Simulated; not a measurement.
## YbCuSb, space group P6_3mc: a single point

Program: the Python package of the program (0.2.0).

Contents of `ybcusb.vasp`:
```text
YbCuSb
1.0
   4.50664967    0.00000000    0.00000000
  -2.25332483    3.90287310    0.00000000
   0.00000000    0.00000000    7.45498700
Yb Cu Sb
2 2 2
Direct
   0.00000000    0.00000000    0.26519200
   0.00000000    0.00000000    0.76519200
   0.66666667    0.33333333    0.44766900
   0.33333333    0.66666667    0.94766900
   0.33333333    0.66666667    0.53613900
   0.66666667    0.33333333    0.03613900
```

`ybcusb.py`:
```python
"""Single point of YbCuSb."""

import json

import dft as az
from ase.io import read
import pandas as pd

atoms = read("ybcusb.vasp", format="vasp")
xtal = az.Crystal.from_ase(atoms)

# the calculation
calc = xtal.calculation()
calc = calc.functional("pbe").basis(530, xc_grid=2)
calc = calc.kpoints(density=1.9)
calc = calc.occupations("fermi_dirac", width=0.01).mixing("msr1", ndim=4, beta=0.4)
calc = calc.scf(tolerance=1e-07, max_iterations=80, self_checks="high")
calc = calc.compute(forces=True, electric_field_gradient=True)
def show(event):
    row = event["data"]
    if event["event"] == "scf_iter" and row.get("free_energy_ev") is not None:
        print(f"  iteration {row['iter']:3d}  F = {row['free_energy_ev']:.6f} eV  residual {row['dr2_ev']:.2e}")


done = calc.session().plan().execute(on_event=show)
report = done.report

print("%-22s %14.5f eV" % ("F = E - TS", report["free_energy_ev"]))
print("%-22s %14.5f eV" % ("E", report["internal_energy_ev"]))
print("%-22s %14.5f eV" % ("Harris-Foulkes", report["harris_foulkes_ev"]))
print("%-22s %14.5f eV" % ("Fermi level", report["fermi_energy_ev"]))

# forces, one row an atom
table = pd.DataFrame(report["forces_ev_ang"], columns=["fx", "fy", "fz"])
table.insert(0, "atom", [site["symbol"] for site in report["lattice"]["sites"]])
print(table.round(4).to_string())

keep = ["free_energy_ev", "energy_sigma0_ev", "fermi_energy_ev", "n_iterations", "converged", "magnetization_mub", "n_kpoints"]
with open("ybcusb.json", "w") as handle:
    json.dump({key: report[key] for key in keep}, handle, indent=1)

for row in report["efg"]:
    print({k: round(v, 4) if isinstance(v, float) else v for k, v in row.items() if not isinstance(v, (list, dict))})
```

```console
$ python ybcusb.py
DeckWarning: Sb, Yb: output.efg is read without spin–orbit coupling, which moves field gradients at and beside such atoms by some per cent and up to a factor of two; PAW files take it under magnetization.noncollinear and magnetization.spin_orbit
  iteration  13  F = -53813.194435 eV  residual 1.79e-08
F = E - TS               -53813.19444 eV
E                        -53813.19444 eV
Harris-Foulkes           -53813.19444 eV
Fermi level                  14.05431 eV
  atom   fx   fy      fz
0   Yb  0.0  0.0 -0.0390
1   Yb -0.0 -0.0 -0.0390
2   Cu  0.0  0.0  0.1515
3   Cu -0.0 -0.0  0.1515
4   Sb -0.0 -0.0 -0.1125
5   Sb  0.0  0.0 -0.1125
{'site': 1, 'element': 'Yb', 'v_zz_1e21_v_m2': 1.9452, 'eta': 0.0, 'by_run_symmetry': 'allowed', 'electrostatic_potential_v': -13562.8987}
{'site': 2, 'element': 'Yb', 'v_zz_1e21_v_m2': 1.9452, 'eta': 0.0, 'by_run_symmetry': 'allowed', 'electrostatic_potential_v': -13562.8987}
{'site': 3, 'element': 'Cu', 'v_zz_1e21_v_m2': 1.3828, 'eta': 0.0, 'by_run_symmetry': 'allowed', 'electrostatic_potential_v': -3760.4464}
{'site': 4, 'element': 'Cu', 'v_zz_1e21_v_m2': 1.3828, 'eta': 0.0, 'by_run_symmetry': 'allowed', 'electrostatic_potential_v': -3760.4464}
{'site': 5, 'element': 'Sb', 'v_zz_1e21_v_m2': 3.5044, 'eta': 0.0, 'by_run_symmetry': 'allowed', 'electrostatic_potential_v': -8413.2647}
{'site': 6, 'element': 'Sb', 'v_zz_1e21_v_m2': 3.5044, 'eta': 0.0, 'by_run_symmetry': 'allowed', 'electrostatic_potential_v': -8413.2647}
```
(Warnings from the package without file and line.)

File `ybcusb.json` afterwards:
```json
{
 "free_energy_ev": -53813.19443545919,
 "energy_sigma0_ev": -53813.194435459074,
 "fermi_energy_ev": 14.05430912320269,
 "n_iterations": 13,
 "converged": true,
 "magnetization_mub": 0.0,
 "n_kpoints": 8
}
```

Reading the output:
- These settings explore the input space; cutoff and mesh may be short of convergence.
- Semilocal functionals put the nearly full 4f shell of Yb too close to the Fermi level.
- The mesh is modest for a metal, so energies can be off by several to tens of meV an atom and pressures by half a GPa or more; differences at equal mesh fare better.
- An absolute Fermi energy rests on an arbitrary zero of the periodic potential and has no direct meaning.
- The structure comes from a database of computed cells and needn't be a stable or known phase.
- Cost: roughly 14 core-seconds.

(Lines on the test bed's own set-up are left out of the output.)
